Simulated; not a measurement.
Runs of the program on Hf. Symmetry: Im-3m, No. 229, cubic system. Conventional cell: a = 3.610 Å, b = 3.610 Å, c = 3.610 Å, α = 90.00°, β = 90.00°, γ = 90.00°. Around Hf (site symmetry m-3m) lie 8 Hf at 3.13 Å. This isn't the form of Hf at room conditions, which is hcp.

```csv
level,cell,cutoff (eV),target pressure (GPa),gap on the mesh (eV),pressure (GPa),relaxed volume (Å³/atom)
PBEsol,relaxed,420,0,none,0.0,21.30
BLYP,relaxed,420,-,none,0.0,22.88
PBEsol,relaxed to 30 GPa,420,30,none,30.0,-
r2SCAN,relaxed,500,-,none,0.0,22.18
PBEsol,relaxed to 5 GPa,420,5,none,5.0,-
PBEsol,relaxed to 10 GPa,420,10,none,10.0,-
revPBE,relaxed,420,-,none,0.0,(a)
PBEsol,relaxed,420,-,none,0.0,21.30
LDA,relaxed,420,-,none,0.0,20.42
PBEsol,relaxed to 2 GPa,420,2,none,2.0,-
PBEsol,relaxed to 20 GPa,420,20,none,20.0,-
RPBE,relaxed,420,-,none,0.0,(b)
```

Alike in all rows: task relaxation of cell and atoms; potentials or basis built-in PAW; no spin polarisation; k mesh 10 × 10 × 10; smearing fermi-dirac 0.05 eV.

Task: Fill in the values left out.

Result: (a) 22.78; (b) 22.97.

Caveats: the plane-wave basis is chosen anew once the cell has moved, so the energies of steps on either side of that aren't comparable; the PAW data sets come from PBE, with cores solved anew for the run's functional, which leaves a small shift of forces and pressure; the volume moved by over 15 % (some runs).

A k mesh can miss the band edges, and the runs leave out spin-orbit coupling on Hf.

A gap of «none» marks a metal or a gap under the smearing width.

Runs at the PBE level aren't shown here.

Wall times: LDA cell relaxation, 2.9 s; PBEsol cell relaxation (7 runs), 2.9 to 3.9 s each; RPBE cell relaxation, 3 s; BLYP cell relaxation, 3.1 s; revPBE cell relaxation, 3.2 s; r2SCAN cell relaxation, 6 s. They ran on 2 threads of Arm Neoverse V2. Launch command: `dft run input.yaml --threads 2 --pin off --max-ram 5632MiB --backend cpu --events-out ev --progress --plain --runs-dir out`. This isn't a like-for-like benchmark. The hosts were shared, so the times are rough. The program was a development build.
